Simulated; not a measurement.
# CoGe (C2/m) under several functionals

Plane-wave DFT with scalar-relativistic PAW potentials. The same structure was relaxed (cell and atoms, symmetry kept) in separate runs at each level. Whether it is the stable form of this composition wasn't checked. No spin polarisation.

Question: How do the levels PBE, PBEsol, r2SCAN compare?

Answer:
| level | cutoff (eV) | k mesh | V (Å³/atom) | a (Å) | b (Å) | c (Å) | β (°) | B0 (GPa) |
| --- | --- | --- | --- | --- | --- | --- | --- | --- |
| PBEsol | 420 | 10×10×8 | 12.823 | 11.519 | 3.713 | 4.864 | 99.543 | 167 |
| r2SCAN | 500 | 10×10×8 | 12.962 | 11.607 | 3.714 | 4.874 | 99.246 | – |
| PBE | 420 | 10×10×8 | 13.388 | 11.718 | 3.759 | 4.928 | 99.288 | – |

The usual order of volumes, PBEsol < PBE, holds here (12.823, 13.388 Å³/atom). As a rule PBEsol, built on the gradient expansion of slowly varying densities, lies between LDA and PBE; PBE's stronger gradient term for exchange weakens bonds. r2SCAN lies 3.2 % under PBE in volume.

Cost: 8 of the runs behind this (inputs of 8 atoms) took 2 to 12 min of wall time each (median 2.5 min), on 2 threads of various Arm Neoverse and Intel Xeon processors. The hosts were shared with other jobs. The program was a development build.
